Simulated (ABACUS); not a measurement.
# HfB (Fm-3m) in ABACUS: reference runs, part 2 of 2

ABACUS 3.10.1.

**3. Single point, PBE (atoms moved at random, drawn with an rms of 0.05 Å)**

Contents of INPUT:

```
INPUT_PARAMETERS
suffix              HfB
calculation         scf
basis_type          pw
pseudo_dir          ./
symmetry            1
dft_functional      pbe
ecutwfc             76
pseudo_rcut         10
nspin               1
nbands              12
ks_solver           dav
smearing_method     fd
smearing_sigma      0.00367493
scf_thr             1e-08
scf_nmax            100
mixing_type         broyden
mixing_beta         0.7
cal_force           1
cal_stress          1
kpar                4
```

Contents of STRU:

```
ATOMIC_SPECIES
Hf 178.4900 Hf.upf
B 10.8100 B.upf

LATTICE_CONSTANT
1.8897261246

LATTICE_VECTORS
0.0000000000 2.3100000000 2.3100000000
2.3100000000 0.0000000000 2.3100000000
2.3100000000 2.3100000000 0.0000000000

ATOMIC_POSITIONS
Direct

Hf
0.0
1
0.4967940000 0.5114140000 0.5084570000 1 1 1

B
0.0
1
-0.0096450000 -0.0053920000 -0.0071830000 1 1 1
```

Contents of KPT:

```
K_POINTS
0
Gamma
10 10 10 0 0 0
```

Potentials or basis: PseudoDojo NC SR 0.4.1 PBE standard, plane waves.

Launch:

```
$ OMP_NUM_THREADS=1 mpirun -np 4 abacus > log
```

running log:

```text
ABACUS v3.10.1

               Atomic-orbital Based Ab-initio Computation at UStc

 ------------------------------------------------------------------------------------

 READING GENERAL INFORMATION
                           global_out_dir = OUT.HfB/
                           global_in_card = INPUT
                               pseudo_dir = ./
                              orbital_dir =
                                    DSIZE = 4
                                    GSIZE = 1

 READING UNITCELL INFORMATION
                                    ntype = 2
                  lattice constant (Bohr) = 1.88973
              lattice constant (Angstrom) = 1

 READING ATOM TYPE 1
                               atom label = Hf
                      L=0, number of zeta = 1
                      L=1, number of zeta = 1
                      L=2, number of zeta = 1
             number of atom for this type = 1

 READING ATOM TYPE 2
                               atom label = B
                      L=0, number of zeta = 1
                      L=1, number of zeta = 1
                      L=2, number of zeta = 1
             number of atom for this type = 1

                        TOTAL ATOM NUMBER = 2
DIRECT COORDINATES
    atom                   x                   y                   z     mag                  vx                  vy                  vz
taud_Hf1            0.4967940000        0.5114140000        0.5084570000  0.0000        0.0000000000        0.0000000000        0.0000000000
taud_B1            0.9903550000        0.9946080000        0.9928170000  0.0000        0.0000000000        0.0000000000        0.0000000000

                          Volume (Bohr^3) = 166.365
                             Volume (A^3) = 24.6528

 Lattice vectors: (Cartesian coordinate: in unit of a_0)
                   +0               +2.31               +2.31
                +2.31                  +0               +2.31
                +2.31               +2.31                  +0
 Reciprocal vectors: (Cartesian coordinate: in unit of 2 pi/a_0)
             -0.21645            +0.21645            +0.21645
             +0.21645            -0.21645            +0.21645
             +0.21645            +0.21645            -0.21645
 The esolver type has been set to : ksdft_pw

                PAO radial cut off (Bohr) = 10

 Read in pseudopotential file is Hf.upf
                     pseudopotential type = NC
          exchange-correlation functional = PBE
                 nonlocal core correction = 1
                        valence electrons = 12
                                     lmax = 3
                           number of zeta = 4
                     number of projectors = 8
                           L of projector = 0
                           L of projector = 0
                           L of projector = 1
                           L of projector = 1
                           L of projector = 2
                           L of projector = 2
                           L of projector = 3
                           L of projector = 3
                PAO radial cut off (Bohr) = 10

 Read in pseudopotential file is B.upf
                     pseudopotential type = NC
          exchange-correlation functional = PBE
                 nonlocal core correction = 1
                        valence electrons = 3
                                     lmax = 1
                           number of zeta = 2
                     number of projectors = 4
                           L of projector = 0
                           L of projector = 0
                           L of projector = 1
                           L of projector = 1
     initial pseudo atomic orbital number = 14

 SETUP THE ELECTRONS NUMBER
            electron number of element Hf = 12
      total electron number of element Hf = 12
             electron number of element B = 3
       total electron number of element B = 3
            AUTOSET number of electrons:  = 15
[... 124 lines left out ...]

[... K-POINTS CARTESIAN COORDINATES: 126 rows ...]

[... K-POINTS DIRECT COORDINATES: 126 rows ...]

 SETUP PLANE WAVES FOR WAVE FUNCTIONS
     energy cutoff for wavefunc (unit:Ry) = 76
              fft grid for wave functions = [ 36, 36, 36 ]
                    number of plane waves = 2421
                         number of sticks = 241

 PARALLEL PW FOR WAVE FUNCTIONS
     PROC   COLUMNS(POT)             PW
        1            241           2421
 --------------- sum -------------------
        1            241           2421

 SETUP NONLOCAL PSEUDOPOTENTIALS IN PLANE WAVE BASIS
 Hf non-local projectors:
 projector 1 L=0
 projector 2 L=0
 projector 3 L=1
 projector 4 L=1
 projector 5 L=2
 projector 6 L=2
 projector 7 L=3
 projector 8 L=3
 B non-local projectors:
 projector 1 L=0
 projector 2 L=0
 projector 3 L=1
 projector 4 L=1
      TOTAL NUMBER OF NONLOCAL PROJECTORS = 40

 Init Non-Local PseudoPotential table :
 Init Non-Local-Pseudopotential done.

                                     npwx = 1877

 Make real space PAO into reciprocal space.
       max mesh points in Pseudopotential = 1001
     dq(describe PAO in reciprocal space) = 0.01
                                    max q = 1050

 number of pseudo atomic orbitals for Hf is 4
WARNING: norm of atomic wavefunction # 3 of atomic type Hf is 0.999757, renormalized
WARNING: norm of atomic wavefunction # 4 of atomic type Hf is 0.999781, renormalized

 number of pseudo atomic orbitals for B is 2
WARNING: norm of atomic wavefunction # 2 of atomic type B is 0.999877, renormalized

 -------------------------------------------
 SELF-CONSISTENT
 -------------------------------------------
                                 init_chg = atomic

 PW ALGORITHM --------------- ION=   1  ELEC=   1--------------------------------

 Density error is 0.196663399711
                          Error Threshold = 0.01
----------------------------------------------------------
     Energy           Rydberg                 eV
----------------------------------------------------------
 E_KohnSham     -118.6771790519      -1614.6858576727
 E_Harris       -120.0328810642      -1633.1311298298
 E_Fermi        1.0654354750         14.4959933114
----------------------------------------------------------
[... 63 lines left out ...]
 Density error is 2.30931411889e-09
                          Error Threshold = 2.49416413934e-10
----------------------------------------------------------
     Energy           Rydberg                 eV
----------------------------------------------------------
 E_KohnSham     -118.7414471941      -1615.5602706062
 E_KS(sigma->0) -118.7411046814      -1615.5556104819
 E_Harris       -118.7416290105      -1615.5627443444
 E_band         -6.4671345309        -87.9898793528
 E_one_elec     -11.4750950442       -156.1266776921
 E_Hartree      13.2242474631        179.9251172603
 E_xc           -31.1904495148       -424.3678365827
 E_Ewald        -89.2994650729       -1214.9815533431
 E_entropy(-TS) -0.0006850254        -0.0093202487
 E_descf        0.0000000000         0.0000000000
 E_exx          0.0000000000         0.0000000000
 E_Fermi        1.0921132004         14.8589623866
----------------------------------------------------------

 charge density convergence is achieved
 final etot is -1615.5602706 eV
 EFERMI = 14.858962387 eV

 STATE ENERGY(eV) AND OCCUPATIONS    NSPIN == 1
 1/126 kpoint (Cartesian) = 0.0000 0.0000 0.0000 (1837 pws)
       1       -44.9065     0.00200000
       2       -13.4242     0.00200000
       3       -13.4203     0.00200000
       4       -13.4184     0.00200000
       5        5.29442     0.00200000
       6        16.8127    2.14213e-20
       7        16.9404    1.66651e-21
       8        17.0133    3.87689e-22
       9        18.2980    2.68845e-33
      10        18.5098    3.89622e-35
      11        19.1590    8.93260e-41
      12        19.5798    1.97754e-44
[... 57 lines left out ...]
 6/126 kpoint (Cartesian) = -0.10823 0.10823 0.10823 (1850 pws)
       1       -44.8608     0.00200000
       2       -14.1566     0.00200000
       3       -13.4994     0.00200000
       4       -13.4991     0.00200000
       5        9.84037     0.00200000
       6        10.7961     0.00200000
       7        13.4913     0.00200000
       8        13.5266     0.00200000
       9        21.3728    5.27933e-60
      10        21.3809    4.48803e-60
      11        22.4256    3.78640e-69
      12        23.2391    3.25165e-76

[... levels at 120 further k points ...]

------------------------------------------------------------------------------------------
 TOTAL-FORCE (eV/Angstrom)
------------------------------------------------------------------------------------------
                       Hf1        -0.8292604906        -0.5592909972        -0.5892417580
                        B1         0.8292604906         0.5592909972         0.5892417580
------------------------------------------------------------------------------------------

----------------------------------------------------------------
 TOTAL-STRESS (KBAR)
----------------------------------------------------------------
       319.7531776056        -5.2582014009        -5.5440273339
        -5.2582014009       310.7860556165        -3.7311393354
        -5.5440273339        -3.7311393354       311.6180123824
----------------------------------------------------------------
 TOTAL-PRESSURE: 314.052415 KBAR

 --------------------------------------------
 !FINAL_ETOT_IS -1615.5602706062175002 eV
 --------------------------------------------
```

Hardware: 4 MPI ranks of Intel Xeon Platinum 8488C (Sapphire Rapids), shared host.

Results:

```yaml
Free_energy: -1615.5603 eV
Pressure: 31.4 GPa
Largest_force: 1.161 eV/Å
Band_gap_on_the_k_mesh: none (metal or under the smearing width)
```

Forces in eV/Å, atoms in the order of the input:
```
Hf  -0.829 -0.559 -0.589
B    0.829  0.559  0.589
```
